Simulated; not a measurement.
Crystal: BaFeO3.

```
Ba Fe O
1.0
     4.02000    0.00000    0.00000
     0.00000    4.02000    0.00000
     0.00000    0.00000    4.02000
Ba Fe O
1 1 3
Direct
  0.00000 0.00000 0.00000
  0.50000 0.50000 0.50000
  0.50000 0.00000 0.50000
  0.00000 0.50000 0.50000
  0.50000 0.50000 0.00000
```

* Program: an electronic-structure code
* Task: single point
* Functional: PBEsol
* Potentials or basis: built-in PAW
* Cutoff: 420 eV (not typed: the program's choice for these potentials)
* k mesh: 7 × 7 × 7
* Occupations: fermi-dirac, width 0.05 eV
* Spin: collinear spin, ferromagnetic start
* Starting moments: [0.0, 3.0, 0.0, 0.0, 0.0] μB

On this cell: pressure -12.3 GPa; largest force zero by symmetry; net moment 3.86 μB per cell; site moments Ba +0.01; Fe +2.99; O +0.18 μB; band gap on the k mesh none (metal or under the smearing width).

The same run follows on a disturbed copy (atoms moved at random, drawn with an rms of 0.05 Å):

```
Ba Fe O
1.0
     4.02000    0.00000    0.00000
     0.00000    4.02000    0.00000
     0.00000    0.00000    4.02000
Ba Fe O
1 1 3
Direct
  0.99813 0.01616 0.99075
  0.50052 0.50305 0.50818
  0.51552 0.99378 0.51546
  0.99902 0.49413 0.50012
  0.50506 0.51190 0.98674
```

Question: What does the disturbed cell give?

Answer: The energy (extrapolated to zero smearing) moves by +9.1 meV/atom; pressure -11.5 GPa; largest force 0.582 eV/Å; net moment 3.86 μB per cell; site moments Ba +0.01; Fe +2.93; O +0.18, +0.19 μB; band gap on the k mesh none (metal or under the smearing width).

Forces on the atoms (eV/Å):
```
Ba   0.101 -0.281  0.233
Fe   0.142  0.290  0.247
O   -0.341  0.141 -0.450
O    0.237  0.094 -0.158
O   -0.139 -0.244  0.128
```

Stress tensor (GPa, compression positive):
```
-11.92  -0.06   0.07
 -0.06 -11.65  -0.39
  0.07  -0.39 -10.96
```

Caveats: a cell with one magnetic atom can't hold antiferromagnetic order, which such compounds often take; semilocal functionals often make such compounds metallic where correlation or magnetic order opens a gap, which also shifts bond lengths; the PAW data sets come from PBE, with cores solved anew for the run's functional, which leaves a small shift of forces and pressure.

Timing: of two timed runs behind this (PBEsol single point; inputs of 5 atoms), the shorter took 6.7 s of wall time and the longer 91 s, on one thread of Intel Xeon at 2.3 GHz. Launch command: `dft run input.yaml --threads 1 --pin off --max-ram 3584MiB --backend cpu --events-out ev --progress --plain --runs-dir out`. The hosts were shared with other jobs. The program was a development build.
